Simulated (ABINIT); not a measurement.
Runs of ABINIT 10.8.3 (patched build) on LaSb. The structure is cubic, space group Fm-3m (No. 225). Conventional cell: a = 6.490 Å, b = 6.490 Å, c = 6.490 Å, α = 90.00°, β = 90.00°, γ = 90.00°. Around La (site symmetry m-3m) lie 6 Sb at 3.25 Å. Around Sb (site symmetry m-3m) lie 6 La at 3.25 Å. 

```csv
task,level,potentials or basis,cell,k mesh,cutoff (eV),fine-grid cutoff,cell freedom (optcell),optimiser (ionmov),cutoff smearing ecutsm (Ha),force stop (Ha/bohr),gap on the mesh (eV),pressure (GPa),relaxed volume (Å³/atom)
single point,LDA,JTH PAW LDA v2.0,cell relaxed,5 × 5 × 5,544,1088.46 eV,-,-,-,-,none,-0.1,-
single point,PBEsol,PseudoDojo NC SR PBEsol v0.4.1 standard,cell relaxed,5 × 5 × 5,1497,-,-,-,-,-,none,0.0,-
relaxation of cell and atoms,LDA,JTH PAW LDA v2.0,relaxed,5 × 5 × 5,544,1088.46 eV,2,2,0.5,2e-05,none,0.0,32.83
single point,LDA,JTH PAW LDA v2.0,as given,5 × 5 × 5,408,816.342 eV,-,-,-,-,none,-,-
single point,PBEsol,PseudoDojo NC SR PBEsol v0.4.1 standard,as given,5 × 5 × 5,1361,-,-,-,-,-,none,(a),-
single point,PBEsol,JTH PAW PBE v2.0,as given,5 × 5 × 5,408,816.342 eV,-,-,-,-,none,-,-
relaxation of cell and atoms,PBEsol,PseudoDojo NC SR PBEsol v0.4.1 standard,relaxed,5 × 5 × 5,1497,-,2,2,0.5,2e-05,none,0.0,33.57
phonons,LDA,JTH PAW LDA v2.0,cell relaxed at zero pressure by an earlier run,"4 × 4 × 4, with 4 shifts",544,1088.46 eV,-,-,0.5,-,-,0.1,-
phonons,PBEsol,PseudoDojo NC SR PBEsol v0.4.1 standard,as given,"4 × 4 × 4, with 4 shifts",1361,-,-,-,-,-,-,(b),-
```

Alike in all rows: no spin polarisation; smearing fermi-dirac 0.05 eV.

**Question.** Fill in the values left out.

**Answer.** (a) -1.0; (b) -0.9.

Caveats: the mesh is coarse for a metal's response (some runs); the PAW data sets were made with another functional, which shifts forces and pressure a little (some runs).

A k mesh can miss the band edges, and the runs leave out spin-orbit coupling on La, Sb.

A gap of «none» marks a metal or a gap under the smearing width.

Wall times: LDA single point (2 runs, 2 atoms), 5.8 to 16 s each on 1 to 4 threads or MPI ranks; LDA cell relaxation (2 atoms), 66 s on one thread; PBEsol single point (3 runs, 2 atoms), 9.3 s to 2.6 min each on 4 MPI ranks; LDA phonon run, 3.5 min on one thread; PBEsol phonon run, 6.8 min on 4 MPI ranks; PBEsol cell relaxation (2 atoms), 7.4 min on 4 MPI ranks. They ran on various Arm Neoverse and Intel Xeon processors. Launch command of the longest: `mpirun --bind-to none -np 4 abinit run.abi > log 2>&1`. This isn't a like-for-like benchmark. The hosts were shared with other jobs, which can slow a run.
